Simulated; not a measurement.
Runs of the program on MnI2. It takes space group P-3m1 (No. 164, trigonal). The conventional cell has a = 4.160 Å, b = 4.160 Å, c = 6.820 Å, α = 90.00°, β = 90.00°, γ = 120.00°. Around I (site symmetry 3m) lie 3 Mn at 2.95 Å. Mn (site symmetry -3m) has 6 I at 2.95 Å as nearest neighbours.

```csv
level,U,gap on the mesh (eV),pressure (GPa),moment (μB),largest force (eV/Å)
PBEsol+U,Mn d U = 4 eV,2.70,-1.1,5.00,0.31
PBEsol+U,Mn d U = 8 eV,2.79,0.1,5.00,(d)
PBEsol,-,(c),-2.5,5.00,0.53
PBEsol+U,Mn d U = 6 eV,2.79,-0.4,5.00,(a)
PBEsol+U,Mn d U = 2 eV,1.97,(b),5.00,0.42
```

Alike in all rows: task density of states; potentials or basis all-electron LAPW, scalar-relativistic; spin collinear, ferromagnetic start; cell as given; k mesh 7 × 7 × 4; cutoff (eV) 190; smearing fermi-dirac 0.05 eV; basis error allowed 0.002 eV/atom.

Task: Fill in the values left out.

Result: (a) 0.21; (b) -1.8; (c) 1.12; (d) 0.11.

Caveats: spin-orbit coupling is left out, which moves the levels of the heavy elements; an odd mesh through Γ misses points on the zone boundary, where band edges often lie; the cell's inner coordinates are idealised or old, which leaves forces on the atoms; this functional lacks dispersion, which binds the layers, so the pressure and a relaxed spacing across them are unreliable; the density of states is complete only up to the lowest level of the last band computed; the magnetic state may not be the lowest (some runs); U is the effective U less J, on atomic orbitals that reach past the spheres (some runs).

A k mesh can miss the band edges, and the runs leave out spin-orbit coupling on I.

Cost: 5 timed runs behind this (inputs of 3 atoms) took 12 to 15 s of wall time each (median 14 s), on 4 threads of Intel Xeon Platinum 8259CL (Skylake/Cascade Lake). Launch command: `dft run input.yaml --threads 4 --pin off --max-ram 12288MiB --backend cpu --events-out ev --progress --plain --runs-dir out`. The hosts were shared, and the program was a development build.
